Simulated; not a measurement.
## Zr2Cu: how the free axis answers a strain

Zr2Cu, I4/mmm, a = 3.231 Å, c = 11.203 Å. The structure is a COD entry; whether it is the stable form wasn't checked. The program: PBE, PAW, 420 eV, Γ-centred 12×12×4 mesh on 6 atoms, Gaussian smearing 0.10 eV; no spin polarisation. Series: biaxial strain in the a-b plane, c and atoms relaxed; x is the strain in per cent. y is the change of c in per cent of 11.203 Å.

```
x (%) y (%)
 -6.0   8.99
 -4.0   5.62
 -2.0      ?
  0.0   0.00
  2.0  -2.43
  4.0  -4.75
  6.0  -7.13
```

Fit y = c1 x + c2 x² to the other rows, say what c1 measures, and predict the missing y.

Least squares on the rows shown. y = −1.327 x + 0.02621 x². With no stress along c, c1 = −2C13/C33 = -1.327. With a term in x³ added, the coefficient of x becomes -1.258, 5 % less, which shows how far this figure hangs on the form. At x = -2.0 the fit asked for gives 2.76 %. The run gave 2.61 %, so the fit is 0.15 % too high, within twice the rms miss on the fitted rows (0.11 %).

Wall times with 6 atoms in the input, where recorded: PBE single point, 7.6 s; PBE cell relaxation (6 runs), 46 to 71 s each. They ran on one thread (processor not recorded). Each time covers all that its run computed. The program was a development build.
